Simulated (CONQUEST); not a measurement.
**AlAs under changes of volume**

One of the cells (22.675 Å³/atom); the others are scaled copies at fixed shape and fractional positions:

```
As Al
1.0
     4.00279    0.00000    0.00000
     0.00000    4.00279    0.00000
     0.00000    0.00000    5.66080
As Al
2 2
Direct
  0.00000 0.50000 0.25000
  0.50000 0.00000 0.75000
  0.00000 0.00000 0.00000
  0.50000 0.50000 0.50000
```

```yaml
Program: CONQUEST 1.3
Functional: PBEsol
Potentials_or_basis: PseudoDojo NC PBEsol, DZP, grid of 40 × 40 × 60 points
k_mesh: 7 × 7 × 5
Occupations: fermi-dirac, width 0.05 eV
Spin: no spin polarisation
```

| volume (Å³/atom) | energy over the lowest point (meV/atom) | pressure (GPa) | gap on the mesh (eV) |
| --- | --- | --- | --- |
| 21.314 | 32.50 | 6.7 | 1.18 |
| 21.768 | ? | ? | ? |
| 22.221 | 6.90 | 2.8 | 1.25 |
| 22.675 | 1.27 | 1.2 | 1.29 |
| 23.128 | 0.00 | -0.3 | 1.32 |
| 23.582 | 2.90 | -1.7 | 1.36 |
| 24.035 | 9.25 | -2.8 | 1.39 |

Task: What does the run at 21.768 Å³/atom give?

Result: Energy over the lowest point 17.03 meV/atom; pressure 4.4 GPa; gap on the mesh 1.22 eV.

Worked out: A Birch-Murnaghan fit of order 3 (a polynomial in V^(-2/3)) to the other rows has its minimum at 23.04 Å³/atom with B0 = V·E''(V) = 73 GPa and B' = 3.1. It gives 17.13 meV/atom at 21.768 Å³/atom, against the run's 17.03, and -dE/dV = 4.5 GPa, against 4.4. A straight line through the other rows of the gap, of slope 1.76 eV per unit of ln V, gives 1.22 eV, against the run's 1.22.

Energies are extrapolated to zero smearing.

Caveats: an odd mesh through Γ misses points on the zone boundary, where band edges often lie; the basis of atomic orbitals isn't converged, which shifts pressures, moduli and gaps; the run breaks the cell's symmetry a little (some runs). Spin-orbit coupling on As is left out.

Cost: 7 timed runs behind this (PBEsol equation of state) took 43 to 52 s of wall time each (median 52 s), on one thread of Intel Xeon Platinum 8559C (Emerald Rapids). Launch command: `Conquest`. The hosts were shared, so the times are rough.
